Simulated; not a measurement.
**Deforming ZnPt**

```
Zn Pt
1.0
     2.86400    0.00000    0.00000
     0.00000    2.86400    0.00000
     0.00000    0.00000    3.51000
Zn Pt
1 1
Direct
  0.50000 0.50000 0.50000
  0.00000 0.00000 0.00000
```

Atom numbers follow the list: Zn1, Pt2.

The conventional cell has a = 2.864 Å, b = 2.864 Å, c = 3.510 Å, α = 90.00°, β = 90.00°, γ = 90.00°. Zn (atom 1) has 8 Pt at 2.68 Å and 4 Zn at 2.86 Å as nearest neighbours. Pt (atom 2) has 8 Zn at 2.68 Å and 4 Pt at 2.86 Å as nearest neighbours.

The cell comes from COD entry 1522602, which wasn't checked; take it as a given geometry.

No spin–orbit coupling, which matters for the heavy atoms here.

Computed with DFT, PBEsol, all-electron LAPW, scalar-relativistic.

Numerical set-up: a Γ-centred 11×11×9 k mesh, Fermi–Dirac smearing of 0.05 eV, basis error target 0.25 meV/atom, no spin polarisation.

The unchanged cell is at -5.85 GPa.

In a metal, stresses and small energies carry noise from the k mesh.

x, y and z are the Cartesian axes of the cell as listed; fractional coordinates follow a strain, and an engineering shear is twice the off-diagonal strain component.

With equal xy, yz and zx engineering shear strains of -2 %: energy change +3 meV/atom; stress change (xx, yy, zz, yz, xz, xy) 0.19, 0.19, 0.32, 1.62, 1.62, 1.03 GPa, compression positive.

**Question.** With this change (equal xy, yz and zx engineering shear strains of -1 %), what becomes of the energy and stress?

**Answer.** Energy change under 1 meV/atom; stress change (xx, yy, zz, yz, xz, xy) 0.05, 0.05, 0.07, 0.76, 0.76, 0.43 GPa, compression positive.

**Question.** With this change (equal xy, yz and zx engineering shear strains of +1 %), what becomes of the energy and stress?

**Answer.** Energy change under 1 meV/atom; stress change (xx, yy, zz, yz, xz, xy) 0.04, 0.04, 0.08, -0.72, -0.72, -0.39 GPa, compression positive.

**Question.** With this change (equal xy, yz and zx engineering shear strains of +2 %), what becomes of the energy and stress?

**Answer.** Energy change +3 meV/atom; stress change (xx, yy, zz, yz, xz, xy) 0.17, 0.17, 0.30, -1.39, -1.39, -0.77 GPa, compression positive.

Run times: 5 timed runs behind this (inputs of 2 atoms) took 34 s to 2.4 min of wall time each (median 2.2 min), on one thread of Intel Xeon 6975P-C (Granite Rapids) or Intel Xeon Platinum 8259CL (Skylake/Cascade Lake). Launch command: `dft run input.yaml --threads 1 --pin off --max-ram 3072MiB --backend cpu --events-out ev --progress --plain --runs-dir out`. The hosts were shared, so the times are rough. The program was a development build.
